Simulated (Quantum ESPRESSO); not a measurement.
The system is CdO (Monteponite).

```xyz
2
Lattice="0.0000 2.3495 2.3495 2.3495 0.0000 2.3495 2.3495 2.3495 0.0000" Properties=species:S:1:pos:R:3 pbc="T T T"
Cd    0.0000    0.0000    0.0000
O     2.3495    2.3495    2.3495
```

Program: Quantum ESPRESSO 7.5. Alike in all runs: task band structure; potentials or basis SG15 PBE 1.2; no spin polarisation; cell as given; k mesh 10 × 10 × 10; cutoff (eV) 1197; smearing fermi-dirac 0.05 eV.

Task: Order these runs on this cell by their pressure, lowest first.
A. level RPBE
B. level LDA; form of the LDA correlation PZ81
C. level PBEsol
D. level EV93PW91

Result: B (-6.8 GPa), C (-0.8 GPa), A (11.3 GPa), D (28.9 GPa).

Caveats: the potentials were made for another functional, which shifts forces and pressure; the potentials were made for a functional far from this one (some runs); the pressure on the cell as given is tens of GPa (some runs).

Runs at the PBE level aren't shown here.

Wall-clock times with 2 atoms in the input: PBEsol band structure, 74 s; LDA band structure, 76 s; RPBE band structure, 77 s; EV93PW91 band structure, 80 s. They ran on one thread of Arm Neoverse V1. Each time covers all that its run computed. The hosts were shared with other jobs.
